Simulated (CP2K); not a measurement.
# Si (I4/mmm) in CP2K: further runs, part 2 of 2

CP2K 2026.2.

**3. Band structure, TASK**

The input, si_bands.inp:

```
&GLOBAL
  PROJECT si_bands
  RUN_TYPE ENERGY_FORCE
  PRINT_LEVEL LOW
&END GLOBAL
&FORCE_EVAL
  METHOD QS
  STRESS_TENSOR ANALYTICAL
  &DFT
    BASIS_SET_FILE_NAME BASIS_MOLOPT_UZH
    POTENTIAL_FILE_NAME POTENTIAL_UZH
    &MGRID
      CUTOFF 675
      REL_CUTOFF 60
      NGRIDS 4
    &END MGRID
    &QS
      METHOD GPW
      EPS_DEFAULT 1.0E-9
    &END QS
    &KPOINTS
      SCHEME MONKHORST-PACK 8 8 8
      GAMMA_CENTERED T
      SYMMETRY T
      SYMMETRY_BACKEND SPGLIB
    &END KPOINTS
    &SCF
      SCF_GUESS ATOMIC
      EPS_SCF 1.0E-6
      MAX_SCF 100
      ADDED_MOS 14
      CHOLESKY OFF
      EPS_EIGVAL 1.0E-7
      &DIAGONALIZATION ON
        ALGORITHM STANDARD
      &END DIAGONALIZATION
      &MIXING ON
        METHOD BROYDEN_MIXING
        ALPHA 0.4
        BETA 1.5
        NBUFFER 8
      &END MIXING
      &SMEAR ON
        METHOD FERMI_DIRAC
        ELECTRONIC_TEMPERATURE [K] 116.045
      &END SMEAR
    &END SCF
    &XC
      &XC_FUNCTIONAL
        &MGGA_X_TASK
        &END MGGA_X_TASK
        &LDA_C_PW
        &END LDA_C_PW
      &END XC_FUNCTIONAL
    &END XC
    &PRINT
      &KPOINTS ON
      &END KPOINTS
      &MULLIKEN ON
      &END MULLIKEN
      &MO ON
        ENERGIES T
        OCCUPATION_NUMBERS T
        &EACH
          QS_SCF 0
        &END EACH
        ADD_LAST NUMERIC
      &END MO
      &BAND_STRUCTURE
        FILE_NAME bands.bs
        ADDED_MOS 4
        &KPOINT_SET
          UNITS B_VECTOR
          NPOINTS 8
          SPECIAL_POINT GAMMA 0.00000000 0.00000000 0.00000000
          SPECIAL_POINT X 0.00000000 0.00000000 0.50000000
          SPECIAL_POINT M -0.50000000 0.50000000 0.50000000
          SPECIAL_POINT GAMMA 0.00000000 0.00000000 0.00000000
          SPECIAL_POINT Z 0.33354524 0.33354524 -0.33354524
          SPECIAL_POINT P 0.25000000 0.25000000 0.25000000
          SPECIAL_POINT N 0.00000000 0.50000000 0.00000000
          SPECIAL_POINT Z1 -0.33354524 0.66645476 0.33354524
          SPECIAL_POINT M -0.50000000 0.50000000 0.50000000
        &END KPOINT_SET
        &KPOINT_SET
          UNITS B_VECTOR
          NPOINTS 8
          SPECIAL_POINT X 0.00000000 0.00000000 0.50000000
          SPECIAL_POINT P 0.25000000 0.25000000 0.25000000
        &END KPOINT_SET
      &END BAND_STRUCTURE
    &END PRINT
  &END DFT
  &SUBSYS
    &CELL
      A 5.0806226073 0.0000000000 0.0000000000
      B -3.6258534140 3.5589202151 0.0000000000
      C -0.7273845966 -1.7794601076 4.7028884158
      PERIODIC XYZ
    &END CELL
    &COORD
      SCALED
      Si  0.8211989400 0.1788010600 0.0000000000
      Si  0.1788010600 0.8211989400 0.0000000000
      Si  0.8211989400 0.8211989400 0.6423978800
      Si  0.1788010600 0.1788010600 0.3576021200
    &END COORD
    &KIND Si
      BASIS_SET TZVP-MOLOPT-SCAN-GTH-q4
      POTENTIAL GTH-SCAN-q4
    &END KIND
    &PRINT
      &ATOMIC_COORDINATES ON
      &END ATOMIC_COORDINATES
      &CELL ON
      &END CELL
    &END PRINT
  &END SUBSYS
  &PRINT
    &FORCES ON
    &END FORCES
    &STRESS_TENSOR ON
    &END STRESS_TENSOR
  &END PRINT
&END FORCE_EVAL
```

Potentials or basis: POTENTIAL_UZH Si GTH-SCAN-q4; TZVP-MOLOPT-SCAN-GTH basis.

Run with:

```bash
> OMP_NUM_THREADS=1 mpirun -n 3 cp2k.psmp -i si_bands.inp -o si_bands.out
```

si_bands.out:

```text

 CP2K| version string:                                       CP2K version 2026.2
 CP2K| Input file name                                              si_bands.inp

 GLOBAL| Force Environment number                                              1
 GLOBAL| Basis set file name                                    BASIS_MOLOPT_UZH
 GLOBAL| Potential file name                                       POTENTIAL_UZH
 GLOBAL| MM Potential file name                                     MM_POTENTIAL
 GLOBAL| Coordinate file name                                      __STD_INPUT__
 GLOBAL| Method name                                                        CP2K
 GLOBAL| Project name                                                   si_bands
 GLOBAL| Run type                                                   ENERGY_FORCE
 GLOBAL| FFT library                                                       FFTW3
[... 6 lines left out ...]
 GLOBAL| Total number of message passing processes                             3
 GLOBAL| Number of threads for this process                                    1
 GLOBAL| CPU model name                                 Intel(R) Xeon(R) 6975P-C

 CELL| Volume [angstrom^3]:                                            85.035420
 CELL| Vector a [angstrom]:       5.081     0.000     0.000   |a| =     5.080623
 CELL| Vector b [angstrom]:      -3.626     3.559     0.000   |b| =     5.080623
 CELL| Vector c [angstrom]:      -0.727    -1.779     4.703   |c| =     5.080623
 CELL| Angle (b,c), alpha [degree]:                                    98.231229
 CELL| Angle (a,c), beta  [degree]:                                    98.231229
 CELL| Angle (a,b), gamma [degree]:                                   135.533751
 CELL| Numerically orthorhombic:                                              NO
 CELL| Periodicity                                                           XYZ

 CELL_REF| Volume [angstrom^3]:                                        85.035420
 CELL_REF| Vector a [angstrom     5.081     0.000     0.000   |a| =     5.080623
 CELL_REF| Vector b [angstrom    -3.626     3.559     0.000   |b| =     5.080623
 CELL_REF| Vector c [angstrom    -0.727    -1.779     4.703   |c| =     5.080623
 CELL_REF| Angle (b,c), alpha [degree]:                                98.231229
 CELL_REF| Angle (a,c), beta  [degree]:                                98.231229
 CELL_REF| Angle (a,b), gamma [degree]:                               135.533751
 CELL_REF| Numerically orthorhombic:                                          NO
 CELL_REF| Periodicity                                                       XYZ

[... 8 lines left out ...]
 TOTAL NUMBERS AND MAXIMUM NUMBERS

  Total number of            - Atomic kinds:                                   1
[... 549 lines left out ...]
 MO|     22               0.788666              21.460703               0.000000
 MO| Sum:                                                              16.000000
 MO| E(Fermi):            0.186669 a.u.          5.079514 eV
 MO| Band gap:            0.177383 a.u.          4.826850 eV

 [... the levels of further k-points ...]

 !-----------------------------------------------------------------------------!
                     Mulliken Population Analysis

 #  Atom  Element  Kind  Atomic population                           Net charge
       1     Si       1          4.000000                              0.000000
       2     Si       1          4.000001                             -0.000001
       3     Si       1          4.000000                              0.000000
       4     Si       1          4.000000                             -0.000000
 # Total charge                             16.000000                 -0.000000

 !-----------------------------------------------------------------------------!

 KPOINTS| Band Structure Calculation
 KPOINTS| Number of k-point sets                                               2
 KPOINTS| Number of added MOs/bands                                            4
 KPOINTS| Number of k-points in set    1                                      65
 KPOINTS| In units of b-vector [2pi/Bohr]
 KPOINTS| Special point     1       GAMMA     0.000000     0.000000     0.000000
 KPOINTS| Special point     2           X     0.000000     0.000000     0.500000
 KPOINTS| Special point     3           M    -0.500000     0.500000     0.500000
 KPOINTS| Special point     4       GAMMA     0.000000     0.000000     0.000000
 KPOINTS| Special point     5           Z     0.333545     0.333545    -0.333545
 KPOINTS| Special point     6           P     0.250000     0.250000     0.250000
 KPOINTS| Special point     7           N     0.000000     0.500000     0.000000
 KPOINTS| Special point     8          Z1    -0.333545     0.666455     0.333545
 KPOINTS| Special point     9           M    -0.500000     0.500000     0.500000
 KPOINTS| Number of k-points in set    2                                       9
 KPOINTS| In units of b-vector [2pi/Bohr]
 KPOINTS| Special point     1           X     0.000000     0.000000     0.500000
 KPOINTS| Special point     2           P     0.250000     0.250000     0.250000

 ENERGY| Total FORCE_EVAL ( QS ) energy [hartree]            -15.823255654821795

 FORCES| Atomic forces [hartree/bohr]
 FORCES|   Atom     x               y               z               |f|
 FORCES|      1  1.03786804E-03 -4.24392414E-04 -1.12843371E-08   1.12128453E-03
 FORCES|      2 -1.03787759E-03  4.24399023E-04  7.80203184E-09   1.12129586E-03
 FORCES|      3 -2.02991278E-09 -5.97817029E-09  1.12115683E-03   1.12115683E-03
 FORCES|      4  1.15746590E-08 -6.30479033E-10 -1.12115334E-03   1.12115334E-03
 FORCES| Sum     8.86001366E-16  6.88804332E-14 -4.44750573E-14
 FORCES| Total atomic force                                       8.19959133E-14

 STRESS| Analytical stress tensor [bar]
 STRESS|                        x                   y                   z
 STRESS|      x        1.08593567703E+04  -9.33787645568E+01  -8.82604232624E-03
 STRESS|      y       -9.33787645568E+01   1.06721686876E+04  -6.52208751148E-02
 STRESS|      z       -8.82604232624E-03  -6.52208751148E-02   1.08979090169E+04
 STRESS| 1/3 Trace                                             1.08098114916E+04
 STRESS| Determinant                                           1.26289511603E+12

 STRESS| Eigenvectors and eigenvalues of the analytical stress tensor [bar]
 STRESS|                        1                   2                   3
 STRESS| Eigenvalues   1.06335528871E+04   1.08979048777E+04   1.08979767101E+04
 STRESS|      x           0.382151475692     -0.222327976179      0.896956253468
 STRESS|      y           0.924099665440      0.091688466167     -0.370989263329
 STRESS|      z           0.000240749000      0.970651068191      0.240492091055
```

bands.bs:

```text
# Set 1: 9 special points, 65 k-points, 26 bands
#  Special point 1          0.00000000     0.00000000     0.00000000  GAMMA
#  Special point 2          0.00000000     0.00000000     0.50000000  X
#  Special point 3         -0.50000000     0.50000000     0.50000000  M
#  Special point 4          0.00000000     0.00000000     0.00000000  GAMMA
#  Special point 5          0.33354524     0.33354524    -0.33354524  Z
#  Special point 6          0.25000000     0.25000000     0.25000000  P
#  Special point 7          0.00000000     0.50000000     0.00000000  N
#  Special point 8         -0.33354524     0.66645476     0.33354524  Z1
#  Special point 9         -0.50000000     0.50000000     0.50000000  M
#  Point 1      Spin 1:     0.00000000     0.00000000     0.00000000       0.01538462
#   Band    Energy [eV]     Occupation
       1    -8.89646011     2.00000000
       2    -4.16197417     2.00000000
       3    -1.60458436     2.00000000
       4    -1.60458352     2.00000000
       5     0.55490426     2.00000000
       6     3.01611689     2.00000000
[... 18 lines left out ...]
      25    22.61967129     0.00000000
      26    25.75966367     0.00000000
#  Point 2      Spin 1:     0.00000000     0.00000000     0.06250000       0.01538462
#   Band    Energy [eV]     Occupation
[... 1402 lines left out ...]
       3    -4.31373696     2.00000000
       4    -1.47985644     2.00000000
       5    -0.76643645     2.00000000
       6     1.40430438     2.00000000
[... 18 lines left out ...]
      25    23.47766830     0.00000000
      26    24.20663184     0.00000000
#  Point 53     Spin 1:    -0.16677262     0.58322738     0.166772
```

It took 68 s on 3 MPI ranks of Intel Xeon 6975P-C (Granite Rapids), shared host.

Results:

```yaml
Free_energy: -430.5727 eV
Pressure: 1.1 GPa
Largest_force: 0.058 eV/Å
Band_gap_on_the_k_mesh: 0.74 eV, indirect (least direct gap 0.92 eV)
Band_gap_along_the_path: 0.74 eV, indirect (least direct gap 0.92 eV)
```

Forces on the atoms (eV/Å):
```
Si   0.053 -0.022  0.000
Si  -0.053  0.022  0.000
Si   0.000  0.000  0.058
Si   0.000  0.000 -0.058
```

Levels at the corners of the path, in eV from the valence-band top:
| point | band 4 | band 5 | band 6 | band 7 | band 8 | band 9 | band 10 | band 11 | band 12 | band 13 |
| --- | --- | --- | --- | --- | --- | --- | --- | --- | --- | --- |
| Γ | -6.37 | -4.21 | -1.75 | -1.75 | -0.65 | 1.58 | 1.89 | 1.89 | 2.78 | 2.78 |
| X | -5.63 | -3.31 | -2.37 | -2.09 | -1.88 | 2.22 | 2.49 | 2.68 | 5.10 | 5.17 |
| M | -5.58 | -3.43 | -0.25 | 0.00 | 0.00 | 0.92 | 3.51 | 3.88 | 4.56 | 5.19 |
| Γ | -6.37 | -4.21 | -1.75 | -1.75 | -0.65 | 1.58 | 1.89 | 1.89 | 2.78 | 2.78 |
| Z | -6.03 | -4.57 | -4.31 | -1.67 | -1.67 | 3.24 | 5.06 | 5.29 | 5.49 | 5.49 |
| P | -7.84 | -3.92 | -2.45 | -2.36 | -2.36 | 0.74 | 2.12 | 2.12 | 3.35 | 7.02 |
| N | -6.99 | -4.94 | -3.89 | -2.78 | -1.69 | 1.52 | 3.06 | 4.24 | 4.57 | 4.72 |
| Z1 | -6.03 | -4.57 | -4.31 | -1.67 | -1.67 | 3.24 | 5.06 | 5.29 | 5.49 | 5.49 |
| M | -5.58 | -3.43 | -0.25 | 0.00 | 0.00 | 0.92 | 3.51 | 3.88 | 4.56 | 5.19 |
| X | -5.63 | -3.31 | -2.37 | -2.09 | -1.88 | 2.22 | 2.49 | 2.68 | 5.10 | 5.17 |
| P | -7.84 | -3.92 | -2.45 | -2.36 | -2.36 | 0.74 | 2.12 | 2.12 | 3.35 | 7.02 |

Caveat: the potentials were made for another functional, which shifts forces and pressure; the basis of atomic orbitals isn't converged, which shifts pressures, moduli and gaps.
